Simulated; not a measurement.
The system is EuNiGe3.

```
CELL_PARAMETERS angstrom
-2.16576 2.16576 4.90648
2.16576 -2.16576 4.90648
2.16576 2.16576 -4.90648
ATOMIC_POSITIONS crystal
Eu 0.00163 0.00163 0.00000
Ge 0.58318 0.58318 0.00000
Ge 0.74737 0.24737 0.50000
Ge 0.24737 0.74737 0.50000
Ni 0.34594 0.34594 0.00000
```

The cell is a database's computed one.

```yaml
Program: an electronic-structure code
Task: relaxation of cell and atoms
Functional: PBE
Potentials_or_basis: built-in PAW
Cutoff: "420 eV (not typed: the program's choice for these potentials)"
k_mesh: 9 × 9 × 9
Occupations: fermi-dirac, width 0.05 eV
Spin: collinear spin, ferromagnetic start
Starting_moments: "[7.0, 0.0, 0.0, 0.0, 1.0] μB"
```

At the start: volume 18.41 Å³/atom.

How do energy, volume and symmetry change on relaxing?

It ends after 5 steps and the volume is 18.81 Å³/atom (+2.2 %); space group I4mm (No. 107, to 0.05 Å); moment 6.76 μB per cell.

Step by step:
```csv
step,energy change (eV),largest force (eV/Å),volume (Å³)
1,0.0000,0.1139,92.06
2,-0.0109,0.0492,94.06
3,-0.0113,0.0227,94.04
4,-0.0113,0.0067,94.06
5,-0.0120,0.0067,94.06
```

Final structure:
```
Eu Ge Ni
1.0
    -2.18077    2.18077    4.94442
     2.18077   -2.18077    4.94442
     2.18077    2.18077   -4.94442
Eu Ge Ni
1 3 1
Cartesian
  0.0000 0.0000 0.0269
  0.0000 0.0000 5.7540
  0.0000 2.1808 2.4481
  2.1808 0.0000 2.4481
  0.0000 0.0000 3.4193
```

Caveat: the plane-wave basis is chosen anew once the cell has moved, so the energies of steps on either side of that aren't comparable; without U or exact exchange the f levels are misplaced, which can close gaps and shift moments and volumes.

The PBE cell relaxation behind this (5 atoms in its input) needed 2.5 min on 2 threads of Intel Xeon 6975P-C (Granite Rapids), with a peak memory of 0.85 GiB. Launch command: `dft run input.yaml --threads 2 --pin off --max-ram 5632MiB --backend cpu --events-out ev --progress --plain --runs-dir out`. The host was shared, so the time is rough. The program was a development build.
